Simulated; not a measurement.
# Ba2ZrO4: the cell at several levels of theory

How does the equilibrium cell of Ba2ZrO4, database structure depend on the functional? It is relaxed with PBE, r2SCAN and PBEsol.

Code: an electronic-structure code. PAW datasets, plane waves, zero pressure. The values are computed, spin-unpolarised, and not measurements.

## 1. Starting point

The symmetry is I4/mmm (No. 139, tetragonal); a = 4.204 Å, c = 13.557 Å in the conventional setting, 17.11 Å³ an atom. Ba has 9 O at 2.66–2.97 Å; Zr has 6 O at 2.10–2.12 Å; O has 1 Zr at 2.12 Å and 5 Ba at 2.66–2.97 Å; O has 2 Zr at 2.10 Å and 4 Ba at 2.90 Å.

As a file:

```cif
data_structure
_symmetry_space_group_name_H-M 'I4/mmm'
_symmetry_Int_Tables_number 139
_cell_length_a 4.2035
_cell_length_b 4.2035
_cell_length_c 13.5566
_cell_angle_alpha 90.000
_cell_angle_beta 90.000
_cell_angle_gamma 90.000
_cell_volume 239.54
loop_
_atom_site_label
_atom_site_type_symbol
_atom_site_symmetry_multiplicity
_atom_site_Wyckoff_symbol
_atom_site_fract_x
_atom_site_fract_y
_atom_site_fract_z
_atom_site_occupancy
Ba1 Ba 4 e 0.50000 0.50000 0.14717 1
Zr1 Zr 2 a 0.00000 0.00000 0.00000 1
O1 O 4 e 0.50000 0.50000 0.34362 1
O2 O 4 c 0.00000 0.50000 0.00000 1
```

## 2. Relaxation with PBE

Contents of input.yaml:

```yaml
crystal:
  lattice:
    - [-2.101771591, 2.101771591, 6.7783205763]
    - [2.101771591, -2.101771591, 6.7783205763]
    - [2.101771591, 2.101771591, -6.7783205763]
  atoms:
    - { symbol: Ba, position: [0.64716992, 0.64716992, 0.0] }
    - { symbol: Ba, position: [0.35283008, 0.35283008, 0.0] }
    - { symbol: Zr, position: [0.0, 0.0, 0.0] }
    - { symbol: O, position: [0.84361918, 0.84361918, 0.0] }
    - { symbol: O, position: [0.15638082, 0.15638082, 0.0] }
    - { symbol: O, position: [0.5, 0.0, 0.5] }
    - { symbol: O, position: [0.0, 0.5, 0.5] }
kpoints:
  mp_grid: { grid: [8, 8, 8] }
hamiltonian:
  xc: pbe
scf:
  occupations: { method: fermi_dirac, width: 0.02 }
relax:
  f_tol: 0.005
  cell: {}
output:
  write_density: true
  write_potential: true
  elf: true
  volumetric_format: npy
```

Started as:

```bash
$ dft run input.yaml --threads 4 --pin off --max-ram 6451MiB --backend cpu --events-out ev --progress --plain --runs-dir out
```

Log:

```text
Warning: RAYON_NUM_THREADS=4 ignored (pool sized by the plan → 4); use --threads N
basis.fft_grid_basis auto: the FFT boxes are laid along the combinations [[1, -1, 0], [0, 1, 0], [1, 0, 1]] of the cell's own vectors, 5.945, 7.401 and 4.204 Å long. The dense box has 40×50×30 points. Along the cell's own vectors, as sized, it would have 50×50×50, 2.08 times as many. Of the 16 symmetry operations that the crystal satisfies within crystal.symmetry.tolerance (time reversal apart; of a slab, those that keep its plane) the dense box along the cell's own vectors carries 16, and the one as laid loses 14 of those. basis.fft_grid_basis: typed keeps the cell's own vectors: state it where this run's energies or levels are differenced outside the engine with another run's, or held beside a run that keeps those vectors. Those combinations have planes normal to reciprocal vector 3, as the cell's own vectors have. Each planar average written beside output.write_density, output.write_potential has a row for each plane of the box: 30. The volumetric files lie along those combinations, not along the cell's own vectors: a cube or XSF file states them, and fields.json those of NumPy files.
Engine: dft, aarch64-unknown-linux-gnu
Pseudopotentials: kind: paw
Pseudopotential: Ba, paw, valence charge 10, recommended cutoff 420 eV (normal), Ba.paw
Pseudopotential: Zr, paw, valence charge 12, recommended cutoff 420 eV (normal), Zr.paw
Pseudopotential: O, paw, valence charge 6, recommended cutoff 420 eV (normal), O.paw
Functional definition: PBE
  parameter kappa = 0.804
  parameter beta = 0.06672455060314922
  exchange = pbe_x(kappa = kappa, mu = beta*pi^2/3)
  correlation = pbe_c(beta = beta)
Crystal: 7 atoms, lattice volume = 119.771 Å³
Basis set: ecut = 420 eV, 2315 PW (Γ), FFT grids on a1−a2, a2, a1+a3, exchange–correlation on 80×100×60 points (8 copies of the dense FFT grid, shifted against one another)
Bands: 35, of which v1, the nominal top of the filled ones, is band 28 counted from 1 (27 counted from 0)
Symmetry: 16 space group operations
Space group: I4/mmm (ITA 139), of the structure as read, at distance tolerance 4.9e-5 Å
k-points: 59 of 512
Non-local potential: Ba, projectors of the file, l = 0: 3, l = 1: 2, l = 2: 2, l = 3: 2
Non-local potential: Zr, projectors of the file, l = 0: 3, l = 1: 2, l = 2: 2, l = 3: 2
Non-local potential: O, projectors of the file, l = 0: 2, l = 1: 2, l = 2: 1
PAW form: soft (Blöchl's): semilocal exchange-correlation on the pseudo side does not see the compensation charge
PAW one-centre angular grid: Ba, 194 points (default); XC on 64 Gauss nodes
PAW one-centre angular grid: Zr, 590 points (default); XC on 64 Gauss nodes
PAW one-centre angular grid: O, 110 points (default); XC on 64 Gauss nodes
Initial density: superposition of atomic densities (neutral atoms: chi_scale 0, normalization atom), corrected by the library's trained network
Initial wavefunctions: pseudopotential atomic-orbital guess
Functional: x = pbe(κ = 0.804, μ = 0.2195149727645171), c = pbe(β = 0.06672455060314922)
SCF iter   1: F=—  HF=-18364.406126 eV  |F-HF|=—  |Δ(HF+E_count)|=         —  Δρ=9.80e-4  dr2=6.07e-4  ethr=1.77e-3  ⟨swp⟩=8.6  Hψ=10715  notcnv=0  defer=1
preconditioner: auto → Resta (q_TF=auto, 2.404 Å⁻¹)  ε∞=4.5  [insulator: Δε(μ)=3.138 eV  Ē_g=12.077 eV  σ=0.020 eV  W_gap=1.00  n_scr=32 (ndim 8)  ℏωp=22.5 eV  f_vac=0.020  D(μ)=0.00/eV (n_scr^D=0)  ε∞_Penn≈4.5]
SCF iter   2: F=—  HF=-18364.406830 eV  |F-HF|=—  |Δ(HF+E_count)|=   7.04e-4  Δρ=8.77e-4  dr2=8.26e-4  ethr=1.08e-6  ⟨swp⟩=2.6  Hψ=4497  notcnv=0  defer=86
SCF iter   3: F=—  HF=-18364.406915 eV  |F-HF|=—  |Δ(HF+E_count)|=   8.46e-5  Δρ=3.58e-4  dr2=1.46e-4  ethr=1.08e-6  ⟨swp⟩=2.0  Hψ=3087  notcnv=0  defer=86
SCF iter   4: F=—  HF=-18364.407124 eV  |F-HF|=—  |Δ(HF+E_count)|=   2.10e-4  Δρ=2.23e-4  dr2=5.06e-5  ethr=2.60e-7  ⟨swp⟩=2.0  Hψ=3277  notcnv=0  defer=86
SCF iter   5: F=—  HF=-18364.407023 eV  |F-HF|=—  |Δ(HF+E_count)|=   1.01e-4  Δρ=7.62e-5  dr2=7.10e-6  ethr=9.04e-8  ⟨swp⟩=2.0  Hψ=2788  notcnv=0  defer=86
SCF iter   6: F=—  HF=-18364.407025 eV  |F-HF|=—  |Δ(HF+E_count)|=   1.71e-6  Δρ=5.21e-5  dr2=3.35e-6  ethr=1.27e-8  ⟨swp⟩=2.0  Hψ=3281  notcnv=0  defer=86
SCF iter   7: F=—  HF=-18364.407025 eV  |F-HF|=—  |Δ(HF+E_count)|=   2.91e-7  Δρ=1.27e-5  dr2=3.06e-7  ethr=5.98e-9  ⟨swp⟩=2.0  Hψ=3139  notcnv=0  defer=86
SCF iter   8: F=-18364.407025 eV  HF=-18364.407025 eV  |F-HF|=7.60e-9  |Δ(HF+E_count)|=   5.50e-8  Δρ=2.89e-6  dr2=1.75e-8  ethr=1.79e-10  ⟨swp⟩=8.8  Hψ=14069  notcnv=0
SCF 1 converged in 8 iterations: F = -18364.407025 eV  dr2 = 1.75e-8
relax step   1: F+E_penalty+E_count = -18364.40702482 eV  Δ(F+E_penalty+E_count) = +0.000e0 eV  max|allowed force component| = 1.998e-1 eV/Å  Δτ_max = 0.0000 Å  P = +0.891 GPa  Ω = 119.771 Å³  (8 SCF iters, dr2 threshold 1.00e-7 eV, accepted)
Crystal: 7 atoms, lattice volume = 120.409 Å³
Basis set: ecut = 420 eV, 2347 PW (Γ), FFT grids on a1−a2, a2, a1+a3, exchange–correlation on 80×100×60 points (8 copies of the dense FFT grid, shifted against one another)
Initial density: handed on by an earlier stage of this run
Initial wavefunctions: those handed on with the density
iter 1 solved again at ethr=1.04e-5 eV; its pass at ethr=3.10e-3 eV (dr2=5.81e-3 eV) is discarded
SCF iter   1: F=—  HF=-18364.410769 eV  |F-HF|=—  |Δ(HF+E_count)|=         —  Δρ=2.23e-3  dr2=5.92e-3  ethr=1.04e-5  ⟨swp⟩=2.4  Hψ=10968  notcnv=0
preconditioner: auto → Resta (q_TF=auto, 2.401 Å⁻¹)  ε∞=4.5  [insulator: Δε(μ)=3.014 eV  Ē_g=12.048 eV  σ=0.020 eV  W_gap=1.00  n_scr=32 (ndim 8)  ℏωp=22.4 eV  f_vac=0.023  D(μ)=0.00/eV (n_scr^D=0)  ε∞_Penn≈4.5]
SCF iter   2: F=—  HF=-18364.409471 eV  |F-HF|=—  |Δ(HF+E_count)|=   1.30e-3  Δρ=1.06e-3  dr2=1.36e-3  ethr=1.04e-5  ⟨swp⟩=2.2  Hψ=3358  notcnv=0
SCF iter   3: F=—  HF=-18364.409244 eV  |F-HF|=—  |Δ(HF+E_count)|=   2.27e-4  Δρ=6.68e-4  dr2=5.83e-4  ethr=2.44e-6  ⟨swp⟩=2.0  Hψ=3577  notcnv=0
SCF iter   4: F=—  HF=-18364.409024 eV  |F-HF|=—  |Δ(HF+E_count)|=   2.20e-4  Δρ=1.45e-4  dr2=2.82e-5  ethr=1.04e-6  ⟨swp⟩=2.0  Hψ=2976  notcnv=0
SCF iter   5: F=—  HF=-18364.409024 eV  |F-HF|=—  |Δ(HF+E_count)|=   7.01e-7  Δρ=8.46e-5  dr2=7.43e-6  ethr=5.04e-8  ⟨swp⟩=2.0  Hψ=3447  notcnv=0
SCF iter   6: F=-18364.409023 eV  HF=-18364.409023 eV  |F-HF|=2.05e-7  |Δ(HF+E_count)|=   1.34e-6  Δρ=2.17e-5  dr2=4.08e-7  ethr=1.25e-9  ⟨swp⟩=8.8  Hψ=15777  notcnv=0
SCF 2 converged in 6 iterations: F = -18364.409023 eV  dr2 = 4.08e-7
relax step   2: F+E_penalty+E_count = -18364.40902321 eV  Δ(F+E_penalty+E_count) = -1.998e-3 eV  max|allowed force component| = 1.237e-1 eV/Å  Δτ_max = 0.0242 Å  P = -0.136 GPa  Ω = 120.409 Å³  energy of the carried Pulay correction = -1.597e-3 eV  (6 SCF iters, dr2 threshold 7.00e-7 eV, accepted)
Crystal: 7 atoms, lattice volume = 120.850 Å³
Basis set: ecut = 420 eV, 2355 PW (Γ), FFT grids on a1−a2, a2, a1+a3, exchange–correlation on 80×100×60 points (8 copies of the dense FFT grid, shifted against one another)
iter 1 solved again at ethr=3.50e-5 eV; its pass at ethr=3.10e-3 eV (dr2=1.96e-2 eV) is discarded
SCF iter   1: F=—  HF=-18364.409341 eV  |F-HF|=—  |Δ(HF+E_count)|=         —  Δρ=2.62e-3  dr2=2.11e-2  ethr=3.50e-5  ⟨swp⟩=2.4  Hψ=9989  notcnv=0
preconditioner: auto → Resta (q_TF=auto, 2.400 Å⁻¹)  ε∞=4.5  [insulator: Δε(μ)=3.207 eV  Ē_g=12.018 eV  σ=0.020 eV  W_gap=1.00  n_scr=32 (ndim 8)  ℏωp=22.4 eV  f_vac=0.019  D(μ)=0.00/eV (n_scr^D=0)  ε∞_Penn≈4.5]
SCF iter   2: F=—  HF=-18364.405067 eV  |F-HF|=—  |Δ(HF+E_count)|=   4.27e-3  Δρ=1.33e-3  dr2=3.93e-3  ethr=3.50e-5  ⟨swp⟩=3.1  Hψ=3449  notcnv=0
SCF iter   3: F=—  HF=-18364.404185 eV  |F-HF|=—  |Δ(HF+E_count)|=   8.82e-4  Δρ=7.95e-4  dr2=1.26e-3  ethr=7.02e-6  ⟨swp⟩=2.2  Hψ=3591  notcnv=0
SCF iter   4: F=—  HF=-18364.403909 eV  |F-HF|=—  |Δ(HF+E_count)|=   2.76e-4  Δρ=1.92e-4  dr2=5.67e-5  ethr=2.24e-6  ⟨swp⟩=2.0  Hψ=2959  notcnv=0
SCF iter   5: F=—  HF=-18364.403813 eV  |F-HF|=—  |Δ(HF+E_count)|=   9.54e-5  Δρ=1.10e-4  dr2=1.32e-5  ethr=1.01e-7  ⟨swp⟩=2.2  Hψ=3748  notcnv=0
SCF iter   6: F=—  HF=-18364.403811 eV  |F-HF|=—  |Δ(HF+E_count)|=   2.42e-6  Δρ=3.07e-5  dr2=1.04e-6  ethr=2.36e-8  ⟨swp⟩=2.0  Hψ=3387  notcnv=0
SCF iter   7: F=-18364.403812 eV  HF=-18364.403811 eV  |F-HF|=9.38e-8  |Δ(HF+E_count)|=   6.22e-7  Δρ=8.20e-6  dr2=7.93e-8  ethr=1.25e-9  ⟨swp⟩=9.2  Hψ=14083  notcnv=0
SCF 3 converged in 7 iterations: F = -18364.403812 eV  dr2 = 7.93e-8
relax step   3: F+E_penalty+E_count = -18364.40381157 eV  Δ(F+E_penalty+E_count) = +5.212e-3 eV  max|allowed force component| = 2.414e-1 eV/Å  Δτ_max = 0.0324 Å  P = -0.574 GPa  Ω = 120.850 Å³  energy of the carried Pulay correction = -2.696e-3 eV  (7 SCF iters, dr2 threshold 7.00e-7 eV, rejected (line search))
[... 14 lines left out ...]
relax step   4: F+E_penalty+E_count = -18364.41100300 eV  Δ(F+E_penalty+E_count) = -1.980e-3 eV  max|allowed force component| = 9.446e-3 eV/Å  Δτ_max = 0.0096 Å  P = -0.076 GPa  Ω = 120.464 Å³  energy of the carried Pulay correction = -1.735e-3 eV  (10 SCF iters, accepted)
[... 9 lines left out ...]
relax step   5: F+E_penalty+E_count = -18364.41118829 eV  Δ(F+E_penalty+E_count) = -1.853e-4 eV  max|allowed force component| = 5.893e-3 eV/Å  Δτ_max = 0.0002 Å  P = -0.027 GPa  Ω = 120.408 Å³  energy of the carried Pulay correction = -1.595e-3 eV  (4 SCF iters, dr2 threshold 3.94e-8 eV, accepted)
[... 9 lines left out ...]
relax step   6: F+E_penalty+E_count = -18364.41129789 eV  Δ(F+E_penalty+E_count) = -1.096e-4 eV  max|allowed force component| = 2.350e-4 eV/Å  Δτ_max = 0.0005 Å  P = +0.001 GPa  Ω = 120.371 Å³  energy of the carried Pulay correction = -1.502e-3 eV  (5 SCF iters, dr2 threshold 7.22e-9 eV, accepted)
Initial wavefunctions: pseudopotential atomic-orbital guess (no wavefunctions were taken with the density)
iter 1 solved again at ethr=9.51e-7 eV; its pass at ethr=3.10e-3 eV (dr2=5.33e-4 eV) is discarded
SCF iter   1: F=—  HF=-18364.412863 eV  |F-HF|=—  |Δ(HF+E_count)|=         —  Δρ=6.50e-5  dr2=4.53e-7  ethr=9.51e-7  ⟨swp⟩=3.0  Hψ=16138  notcnv=0
eigensolver tolerance schedule: the retry pair's looser diagonalisation over-reported the residual by 1175.20 of it (diagonalisation noise at 0.56 of the residual, at the tolerance the schedule requests for it); recorded, not acted on — ethr = c·dr2/N_el stays at c = 1.0e-1
preconditioner: auto → Resta (q_TF=auto, 2.402 Å⁻¹)  ε∞=4.5  [insulator: Δε(μ)=3.082 eV  Ē_g=12.047 eV  σ=0.020 eV  W_gap=1.00  n_scr=32 (ndim 8)  ℏωp=22.5 eV  f_vac=0.022  D(μ)=0.00/eV (n_scr^D=0)  ε∞_Penn≈4.5]
SCF iter   2: F=—  HF=-18364.412795 eV  |F-HF|=—  |Δ(HF+E_count)|=   6.77e-5  Δρ=3.30e-5  dr2=1.83e-7  ethr=8.09e-10  ⟨swp⟩=3.0  Hψ=4115  notcnv=0
SCF iter   3: F=—  HF=-18364.412805 eV  |F-HF|=—  |Δ(HF+E_count)|=   9.88e-6  Δρ=1.50e-5  dr2=2.89e-8  ethr=3.28e-10  ⟨swp⟩=2.0  Hψ=3065  notcnv=0
SCF iter   4: F=—  HF=-18364.412808 eV  |F-HF|=—  |Δ(HF+E_count)|=   2.36e-6  Δρ=1.20e-6  dr2=1.27e-9  ethr=5.16e-11  ⟨swp⟩=2.0  Hψ=3400  notcnv=0
SCF iter   5: F=—  HF=-18364.412808 eV  |F-HF|=—  |Δ(HF+E_count)|=  6.18e-11  Δρ=4.78e-7  dr2=2.88e-10  ethr=2.27e-12  ⟨swp⟩=2.0  Hψ=3621  notcnv=0
SCF iter   6: F=-18364.412808 eV  HF=-18364.412808 eV  |F-HF|=6.18e-11  |Δ(HF+E_count)|=  2.91e-10  Δρ=1.75e-7  dr2=4.19e-11  ethr=1.00e-12  ⟨swp⟩=6.5  Hψ=10779  notcnv=0
SCF 7 converged in 6 iterations: F = -18364.412808 eV  dr2 = 4.19e-11
relax step   7: F+E_penalty+E_count = -18364.41280761 eV  Δ(F+E_penalty+E_count) = -1.510e-3 eV  max|allowed force component| = 2.583e-4 eV/Å  Δτ_max = 0.0000 Å  P = +0.024 GPa  Ω = 120.371 Å³  stress off target by 3.56e-2 GPa  SCF on the basis re-selected at this cell (its energy is not comparable with the rows above)  (6 SCF iters)
basis re-selected at this cell: Δ(F+E_penalty+E_count) = -1.510e-3 eV, ΔP = +0.023 GPa vs the last step (what re-selecting the basis moved, of the pressure what is left beyond the Pulay correction that the steps carried, after the strain that the cell walked since its last selection, with what the two solves' SCF thresholds leave and, on support functions, any second-order correction that the steps lacked; it is no measure of the basis error at this ecutwfc). This SCF's stress stands 3.56e-2 GPa from its target on what of the cell is left free (relax.cell.stress_tol is 5.00e-2 GPa) and its largest allowed force component is 2.58e-4 eV/Å (relax.f_tol is 5.00e-3 eV/Å): within both
SCF converged after 6 iterations
Free energy (F): -18364.412808 eV
Harris-Foulkes:  -18364.412808 eV  (|F-HF|=6.18e-11)
Internal energy: -18364.412808 eV  (E = F + TS)
E sigma→0 (E₀):  -18364.412808 eV
Fermi energy:    10.373321 eV
--- Per-component energies (eV) ---
  E_band       = -140.277650
  E_kinetic    = 1375.665022
  E_local      = -2969.757455  (includes V_loc(G=0)·N_el)
  E_nonlocal   = 380.854115
  E_hartree    = 1105.811391
  E_xc         = -799.413193
  E_vxc        = -847.125615  (∫ρ·V_xc dr)
  E_paw        = -14035.488319  (= ΣΔE_a)
  E_vpaw       = -291.546411  (= ΣTr[D̂ρ^β])
  E_aug_tail   = 0.009768  (compensation charges beyond the density's cutoff)
  E_ewald      = -3422.094137
  E_smearing   = -0.000000  (= −TS)
  E_closure    = 0.000000  (closes the sum)
  Σ components = -18364.412808   (vs F -18364.412808, Δ=0.00e0)
--- Forces (eV/Å), atoms counted from 1 ---
  atom   1  Ba     0.00000000    -0.00000000    -0.00025829
  atom   2  Ba    -0.00000000    -0.00000000     0.00025829
  atom   3  Zr    -0.00000000     0.00000000     0.00000000
  atom   4  O     -0.00000000     0.00000000    -0.00008335
  atom   5  O     -0.00000000     0.00000000     0.00008335
  atom   6  O      0.00000000     0.00000000     0.00000000
  atom   7  O      0.00000000     0.00000000     0.00000000
  max |Σ_I F_I| component: 1.19e-18 eV/Å
--- Stress (GPa, compression-positive) ---
        0.035551       0.000000       0.000000
        0.000000       0.035551      -0.000000
        0.000000       0.000000       0.000199
  P = ⅓ Tr σ = 0.0238 GPa (0.238 kbar)
--- Band table (eV; the first three rows and the last of 59) ---
  k-point 0: bands = ["-38.2737", "-16.5671", "-16.5531", "-16.4598", "-16.4598", "-16.2606", "-7.8029", "-7.4610", "-6.5380", "-6.0919", "-1.7391", "-1.7062", "-1.7062", "-1.5324", "-1.5324", "-1.3149", "6.9326", "6.9326", "6.9589", "6.9905", "7.1615", "7.9521", "7.9521", "7.9647", "7.9647", "8.5507", "8.5507", "8.6919", "11.9096", "12.6352", "12.6352", "13.0635", "13.2084", "13.9738", "14.7408"]
  k-point 1: bands = ["-38.2729", "-16.6114", "-16.5411", "-16.4946", "-16.4147", "-16.2835", "-7.6513", "-7.3508", "-6.5768", "-6.1273", "-1.7959", "-1.7906", "-1.6180", "-1.5471", "-1.4640", "-1.3273", "6.4899", "6.6273", "6.8759", "6.9772", "6.9845", "7.5457", "7.7239", "7.9327", "8.1315", "8.1572", "8.4260", "8.7672", "12.4173", "12.5077", "12.9729", "13.8232", "13.8426", "14.4212", "14.9922"]
  k-point 2: bands = ["-38.2709", "-16.6728", "-16.5767", "-16.4784", "-16.3860", "-16.3382", "-7.2725", "-7.0785", "-6.6189", "-6.1648", "-1.9858", "-1.9032", "-1.5807", "-1.5704", "-1.4868", "-1.3542", "5.8888", "6.1648", "6.2333", "6.3129", "6.7344", "7.2005", "7.7971", "7.7972", "7.9955", "8.3281", "8.3609", "8.7537", "12.7758", "13.5491", "13.7692", "14.6391", "14.9538", "15.4687", "15.5526"]
  k-point 58: bands = ["-38.2737", "-16.6525", "-16.4598", "-16.4598", "-16.4471", "-16.2793", "-7.8157", "-7.4610", "-6.5296", "-6.0918", "-1.7663", "-1.7663", "-1.7435", "-1.4633", "-1.4633", "-1.3038", "6.8813", "6.9055", "6.9055", "7.1944", "7.2161", "7.8680", "7.8680", "7.8915", "7.8915", "8.3977", "8.6003", "8.6003", "11.9304", "12.3649", "13.3398", "13.3398", "13.8966", "14.0267", "15.0642"]
--- Relaxed structure (6 steps of the walk, 5 accepted, 1 SCFs on fresh bases) ---
  F+E_penalty+E_count = -18364.41280761 eV   max|allowed force component| = 2.583e-4 eV/Å   (the final SCF, on the basis selected at the relaxed cell)
  cell:  # Å, volume = 120.3708 Å³
    - [-2.110559454692012, 2.110559454692012, 6.755632466986398]
    - [2.110559454692012, -2.110559454692012, 6.755632466986398]
    - [2.110559454692012, 2.110559454692012, -6.755632466986398]
  atoms:
    - { symbol: Ba, position: [0.6473116353086245, 0.6473116353086245, -3.5254518439787744e-35] }
    - { symbol: Ba, position: [0.35268836469137554, 0.35268836469137554, -3.987574948048758e-35] }
    - { symbol: Zr, position: [3.684595792157085e-20, 3.6845957921571135e-20, 1.836763712499868e-34] }
    - { symbol: O, position: [0.8424472975901444, 0.8424472975901444, -1.6964424185284049e-34] }
    - { symbol: O, position: [0.15755270240985572, 0.15755270240985572, -2.0615892777955137e-34] }
    - { symbol: O, position: [0.5, 3.684595792157099e-20, 0.5] }
    - { symbol: O, position: [3.684595792157096e-20, 0.5, 0.5] }
```

Run time: 27 s. Hardware: 4 threads of Arm Neoverse V2, shared host; peak memory 0.6 GiB.

The steps:

| step | energy change (meV/atom) | largest force (eV/Å) | pressure (GPa) | volume (Å³/atom) |
| --- | --- | --- | --- | --- |
| 1 | 0.0 | 0.1998 | 0.89 | 17.110 |
| 2 | -0.3 | 0.1237 | -0.14 | 17.201 |
| 3* | 0.5 | 0.2414 | -0.57 | 17.264 |
| 4 | -0.6 | 0.0094 | -0.08 | 17.209 |
| 5 | -0.6 | 0.0059 | -0.03 | 17.201 |
| 6 | -0.6 | 0.0002 | 0.00 | 17.196 |
| 7 | -0.8 | 0.0003 | 0.02 | 17.196 |

A star marks a trial step that the optimiser took back.

Step 7 solves the same cell on a plane-wave basis chosen anew, so the energy can jump there without a move.

The table lists every geometry solved, with passes on a fresh basis, whose energies don't compare exactly with the rows above.

|  | before | after | change |
| --- | --- | --- | --- |
| a (Å) | 4.204 | 4.221 | +0.42 % |
| c (Å) | 13.557 | 13.511 | -0.33 % |
| volume (Å³/atom) | 17.110 | 17.196 | +0.50 % |
| shortest distance (Å) | 2.102 | 2.111 | +0.42 % |
| space group | I4/mmm | I4/mmm | same |

The maps below are laid out on this run's own conventional cell (a, b, c = 4.221, 4.221, 13.511 Å).

Density in a lattice plane of the grid's cell (edges 4.22 and 13.51 Å, at 0.000 of the third edge), which holds Ba and Zr and O.

Values in e/Å³, 12 rows by 6 columns:
```
0.69 0.25 0.12 0.20 0.12 0.25
7.18 1.17 0.08 0.02 0.08 1.17
0.26 0.13 0.03 0.01 0.03 0.13
0.54 1.30 0.14 0.02 0.14 1.30
1.12 0.54 0.14 0.20 0.14 0.54
0.04 0.08 1.27 7.65 1.27 0.08
1.12 0.54 0.14 0.20 0.14 0.54
0.54 1.30 0.14 0.02 0.14 1.30
0.26 0.13 0.03 0.01 0.03 0.13
7.18 1.17 0.08 0.02 0.08 1.17
0.69 0.25 0.12 0.20 0.12 0.25
2.62 2.27 1.48 7.65 1.48 2.27
```
Columns run along the first of these edges and rows up along the second, over one cell in 6 and 12 even steps from the bottom left corner. Atoms in the plane (fractional): Ba at (0.00, 0.65), Ba at (0.00, 0.35), Zr at (0.00, 0.00), O at (0.00, 0.84), O at (0.00, 0.16), O at (0.50, 0.50), O at (0.50, 0.00).

ELF in the same plane.

Ten even steps from '0' (0.00) to '9' (0.87):
```
86189816
76201026
39600069
99500059
11000001
89700079
06910196
89501059
52189812
00682860
52189812
89501059
06910196
89700079
11000001
99500059
39600069
76201026
86189816
08392938
```
Columns run along the first of these edges and rows up along the second, over one cell in 8 and 20 even steps from the bottom left corner. Atoms in the plane (fractional): Ba at (0.00, 0.65), Ba at (0.00, 0.35), Zr at (0.00, 0.00), O at (0.00, 0.84), O at (0.00, 0.16), O at (0.50, 0.50), O at (0.50, 0.00).

Both are smooth fields of the valence electrons: close to the nuclei they are not physical.

Maxima of ELF outside the ion cores: 0.84 in the shell around O, 0.6 Å from O.

(Part 1 of 3 ends here.)
